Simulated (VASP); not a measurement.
Runs of VASP 6.6.1 on TiZn. The structure is cubic, space group Pm-3m (No. 221). The conventional cell has a = 3.124 Å, b = 3.124 Å, c = 3.124 Å, α = 90.00°, β = 90.00°, γ = 90.00°. Zn (site symmetry m-3m) is surrounded by 8 Ti at 2.71 Å. Ti (site symmetry m-3m) has 8 Zn at 2.71 Å as nearest neighbours. The cell comes from a database or a generator and needn't be the stable form of this composition.

```tsv
task	level	potentials or basis	cell	k mesh	smearing	other keys	gap on the mesh (eV)	pressure (GPa)
relaxation of the atoms	BEEF-vdW	VASP PAW PBE potentials, release 64 (Zn, Ti_sv)	atoms relaxed from: atoms moved at random, drawn with an rms of 0.02 Å	9 × 9 × 9	methfessel-paxton 0.1 eV	-	0.20	3.5
single point	PBE	VASP PAW PBE potentials, release 64 (Zn, Ti_sv)	as given	9 × 9 × 9	gaussian 0.05 eV	-	0.20	(a)
atomic charges	LAK	VASP PAW PBE potentials, release 64 (Zn, Ti_pv)	atoms moved at random, drawn with an rms of 0.02 Å	9 × 9 × 9	fermi-dirac 0.1 eV	-	0.15	5.5
density of states	TB-mBJ	VASP PAW PBE potentials, release 64 (Zn, Ti_sv)	as given	9 × 9 × 9	tetrahedron	-	0.21	-
```

Alike in all rows: no spin polarisation; cutoff (eV) 520.

Estimate the missing entries.

(a) 2.6.

Caveats: an odd mesh through Γ misses points on the zone boundary, where band edges often lie; the PAW data sets were made with another functional, which shifts forces and pressure a little (some runs).

The runs don't all hold the same shells in valence.

Cost: 4 timed runs behind this (inputs of 2 atoms) took 28 s to 5.9 min of wall time each, on one MPI rank of AMD EPYC 9R45 (Zen 5). For example: PBE single point, 28 s; BEEF-vdW relaxation, 2.9 min. Launch command of the longest: `mpirun -np 1 vasp_std > vasp.out`. The times give a sense of scale, and aren't a controlled comparison. The hosts were shared, so the times are rough.
